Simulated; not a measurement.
A plane-wave DFT run (scalar-relativistic PAW potentials unless the input names others): input and command.

```yaml
crystal:
  lattice:
    - [4.18088424, 0.0, 0.0]
    - [0.0, 4.18088424, 0.0]
    - [0.0, 0.0, 4.18088424]
  atoms:
    - { symbol: Li, position: [0.5, 0.0, 0.0] }
    - { symbol: Li, position: [0.0, 0.5, 0.0] }
    - { symbol: Li, position: [0.0, 0.0, 0.5] }
    - { symbol: Br, position: [0.5, 0.5, 0.5] }
    - { symbol: O, position: [0.0, 0.0, 0.0] }
basis:
  ecutwfc: 420
kpoints:
  mp_grid: { grid: [6, 6, 6] }
hamiltonian:
  xc: pbesol
  pseudopotentials: { kind: paw_fr }
scf:
  occupations: { method: gaussian, width: 0.02 }
  convergence: { dr2_threshold: 1.0e-09 }
output:
  forces: true
  eigenvalues: true
  stress: true
magnetization:
  noncollinear: true
  spin_orbit: true
```

```bash
dft run input.yaml --threads 1 --pin off --max-ram 1331MiB --backend cpu --events-out ev --progress --plain --runs-dir out
```

Abridged log:
```
Warning: output.stress: scf.convergence.dr2_threshold = 1e-9 eV is looser than the 5e-10 eV advised for a printed stress (1e-10 eV for each atom of the cell: 5). ...
Basis set: ecut = 420 eV, 1365 PW (Γ), exchange–correlation on 60×60×60 points (8 copies of the dense FFT grid, shifted against one another)
Bands: 32, of which v1, the nominal top of the filled ones, is band 22 counted from 1 (21 counted from 0)
Symmetry: 48 space group operations + 48 with time reversal
k-points: 20 of 216
SCF iter   1: F=—  HF=-3913.377755 eV  |F-HF|=—  |Δ(HF+E_count)|=         —  Δρ=4.23e-2  dr2=2.90e0  dr2_m=0.00e0 (ungated) ethr=3.10e-3  |M|=0.00e0 ∫|m|=0.00e0 μB  |m|>n=0.0e0 m-floor=0.0e0 τ_xc=0.0e0  β_m=0.30  ⟨swp⟩=7.4  Hψ=1698  notcnv=0
spin=Noncollinear: Resta preconditioning applied to the charge; magnetization (m_x, m_y, m_z) channels mix plain (no charge-response kernel on spin).
SCF iter   2: F=—  HF=-3912.811075 eV  |F-HF|=—  |Δ(HF+E_count)|=   5.67e-1  Δρ=2.89e-2  dr2=1.06e0  dr2_m=0.00e0 (ungated) ethr=3.10e-3  |M|=0.00e0 ∫|m|=0.00e0 μB  |m|>n=0.0e0 m-floor=0.0e0 τ_xc=0.0e0  β_m=0.48  ⟨swp⟩=2.4  Hψ=540  notcnv=0  defer=84
SCF iter   3: F=—  HF=-3912.490518 eV  |F-HF|=—  |Δ(HF+E_count)|=   3.21e-1  Δρ=1.15e-2  dr2=2.00e-1  dr2_m=0.00e0 (ungated) ethr=3.10e-3  |M|=0.00e0 ∫|m|=0.00e0 μB  |m|>n=0.0e0 m-floor=0.0e0 τ_xc=0.0e0  β_m=0.54  ⟨swp⟩=2.0  Hψ=457  notcnv=0  defer=84
SCF iter   4: F=—  HF=-3912.433788 eV  |F-HF|=—  |Δ(HF+E_count)|=   5.67e-2  Δρ=4.48e-3  dr2=1.62e-2  dr2_m=0.00e0 (ungated) ethr=9.07e-4  |M|=0.00e0 ∫|m|=0.00e0 μB  |m|>n=0.0e0 m-floor=0.0e0 τ_xc=0.0e0  β_m=0.67  ⟨swp⟩=2.0  Hψ=431  notcnv=0  defer=86
SCF iter   5: F=—  HF=-3912.433631 eV  |F-HF|=—  |Δ(HF+E_count)|=   1.57e-4  Δρ=1.10e-3  dr2=5.94e-4  dr2_m=0.00e0 (ungated) ethr=7.36e-5  |M|=0.00e0 ∫|m|=0.00e0 μB  |m|>n=0.0e0 m-floor=0.0e0 τ_xc=0.0e0  β_m=0.83  ⟨swp⟩=2.9  Hψ=558  notcnv=0  defer=86
SCF iter   6: F=—  HF=-3912.434073 eV  |F-HF|=—  |Δ(HF+E_count)|=   4.42e-4  Δρ=2.61e-4  dr2=5.10e-5  dr2_m=0.00e0 (ungated) ethr=2.70e-6  |M|=0.00e0 ∫|m|=0.00e0 μB  |m|>n=0.0e0 m-floor=0.0e0 τ_xc=0.0e0  β_m=0.91  ⟨swp⟩=2.0  Hψ=445  notcnv=0  defer=86
SCF iter   7: F=—  HF=-3912.434069 eV  |F-HF|=—  |Δ(HF+E_count)|=   3.56e-6  Δρ=2.49e-5  dr2=5.13e-7  dr2_m=0.00e0 (ungated) ethr=2.32e-7  |M|=0.00e0 ∫|m|=0.00e0 μB  |m|>n=0.0e0 m-floor=0.0e0 τ_xc=0.0e0  β_m=0.95  ⟨swp⟩=2.2  Hψ=399  notcnv=0  defer=86
SCF iter   8: F=—  HF=-3912.434066 eV  |F-HF|=—  |Δ(HF+E_count)|=   3.51e-6  Δρ=4.14e-6  dr2=1.48e-8  dr2_m=0.00e0 (ungated) ethr=2.33e-9  |M|=0.00e0 ∫|m|=0.00e0 μB  |m|>n=0.0e0 m-floor=0.0e0 τ_xc=0.0e0  β_m=0.98  ⟨swp⟩=2.4  Hψ=428  notcnv=0  defer=86
SCF iter   9: F=-3912.434066 eV  HF=-3912.434066 eV  |F-HF|=3.82e-11  |Δ(HF+E_count)|=   4.11e-9  Δρ=3.60e-7  dr2=1.26e-10  dr2_m=0.00e0 (ungated) ethr=4.55e-12  |M|=0.00e0 ∫|m|=0.00e0 μB  |m|>n=0.0e0 m-floor=0.0e0 τ_xc=0.0e0  ⟨swp⟩=12.0  Hψ=1631  notcnv=0
SCF 1 converged in 9 iterations: F = -3912.434066 eV  dr2 = 1.26e-10
SCF converged after 9 iterations
Magnetization: |M| = 0.0000 μB, M = (+0.0000, +0.0000, +0.0000) μB
Absolute magnetization: 0.0000 μB (∫|m|)
  site 0: m = (+0.0000, +0.0000, +0.0000) μB, |m| = 0.0000 μB  (R = 0.86 Å)
  site 1: m = (+0.0000, +0.0000, +0.0000) μB, |m| = 0.0000 μB  (R = 0.86 Å)
  site 2: m = (+0.0000, +0.0000, +0.0000) μB, |m| = 0.0000 μB  (R = 0.86 Å)
  site 3: m = (+0.0000, +0.0000, +0.0000) μB, |m| = 0.0000 μB  (R = 1.22 Å)
  site 4: m = (+0.0000, +0.0000, +0.0000) μB, |m| = 0.0000 μB  (R = 0.86 Å)
Free energy (F): -3912.434066 eV
Harris-Foulkes:  -3912.434066 eV  (|F-HF|=3.82e-11)
Internal energy: -3912.434066 eV  (E = F + TS)
E sigma→0 (E₀):  -3912.434066 eV
Fermi energy:    4.187119 eV
--- Forces (eV/Å), atoms counted from 1 ---
  atom   1  Li     0.00000000     0.00000000     0.00000000
  atom   2  Li     0.00000000     0.00000000     0.00000000
  atom   3  Li     0.00000000     0.00000000     0.00000000
  atom   4  Br     0.00000000     0.00000000     0.00000000
  atom   5  O      0.00000000     0.00000000     0.00000000
--- Stress (GPa, compression-positive) ---
       -6.574871       0.000000       0.000000
        0.000000      -6.574871       0.000000
        0.000000       0.000000      -6.574871
  P = ⅓ Tr σ = -6.5749 GPa (-65.749 kbar)
```

Apart from outputs and empty bands, the input differs from a reference run on usual settings in hamiltonian.pseudopotentials: not typed → {"kind": "paw_fr"}; magnetization: not typed → {"noncollinear": true, "spin_orbit": true}; scf.convergence.dr2_threshold: not typed → 1e-09. The reference, at the same geometry (not necessarily relaxed), gave pressure -6.58 GPa, largest force 0.000 eV/Å, gap on the mesh 3.48 eV. This run converged in 9 SCF iterations (reference: 7) with a total energy on another zero (with these potentials totals step by a constant when spin–orbit coupling is switched, so their difference is no spin–orbit energy), pressure -6.57 GPa, largest force 0.000 eV/Å, gap on the mesh 3.45 eV.

Of two timed runs behind this (inputs of 5 atoms), the shorter took 2.5 s of wall time and the longer 9.8 s, on one thread (processor not recorded). Among them: PBEsol single point, 2.5 s. The program was a development build.
